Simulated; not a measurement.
Theory: DFT PBE, scalar-relativistic, plane waves, PAW. Settings: cutoff 420 eV, Γ-centred meshes spaced at most about 0.3 Å⁻¹, and about 0.25 Å⁻¹ or finer for metals (2π included), Gaussian smearing. No spin polarisation in the final relaxations.

All energies are static (0 K, no zero-point motion).

Compare these two cells of BN, each relaxed at this level.

1. Space group Fm-3m (No. 225), cubic, a = 3.503 Å. B is surrounded by 6 N at 1.75 Å; around N lie 6 B at 1.75 Å.

2. Space group Cmmm (No. 65), orthorhombic, a = 2.281 Å, b = 8.517 Å, c = 2.281 Å. B has 4 N at 1.61 Å; around N lie 4 B at 1.61 Å.

Problem. Which is lower in energy, and by how much?

Solution. Cell 1 is lower, by 91 meV/atom. Cell 1 has the rock salt type, space group Fm-3m (No. 225), 5.4 Å³/atom and a gap of 1.18 eV on its mesh; cell 2 has space group Cmmm (No. 65), 11.1 Å³/atom and no gap. Counting N atoms around B (those within 1.25 times the shortest such distance or 1.15 times the sum of covalent radii), cell 1 has B 6 and cell 2 has B 4. Even the lower one lies +0.58 eV/atom against the reference forms of the elements (uncorrected), so neither is stable at this level. Both come from invented guesses. A third cell relaxed alike, in P6_3/mmc (a cell as deposited in COD), lies 1.83 eV/atom below the lower of the two.

No dispersion correction is applied, so the spacing and binding between layers, chains or molecules are poorly described (Cmmm), and this can change margins and order among such cells. Kohn–Sham gaps at this level usually fall short of measured ones. Cells relaxed within their symmetry can be saddle points.

The rock salt cell wins only a contest between two poor bonding arrangements for BN, as the 1.83 eV/atom drop to the P6_3/mmc cell, presumably the familiar hexagonal form, makes plain. Boron and nitrogen together supply enough valence electrons for strong directional bonds in trigonal layers or tetrahedral networks. Sixfold coordination spreads those electrons over too many contacts, giving longer, weaker bonds and crowding nitrogen around a very small boron atom.

The Cmmm cell keeps shorter bonds, but its dimensions suggest flat square nets, whose right angles suit neither trigonal nor tetrahedral hybridisation. Its missing gap probably reflects incomplete separation of bonding and antibonding states, whereas rock salt retains a gap despite its unfavourable coordination. The margin of 91 meV/atom is therefore best read as a near balance between two kinds of bonding frustration, not as a preference of boron for six neighbours. Since rock salt is also much the denser cell, compression should initially widen its advantage over Cmmm, though this doesn't establish it as the high-pressure ground state.

Cost: 3 of the runs behind this (PBE cell relaxation; inputs of 2 to 4 atoms) needed 2.5 to 90 s of wall time each, on one thread of Arm Neoverse V2. Launch command: `dft run input.yaml --threads 1 --pin off --max-ram 2560MiB --backend cpu --events-out ev --progress --plain --runs-dir out`. The hosts were shared, so the times are rough. The program was a development build.
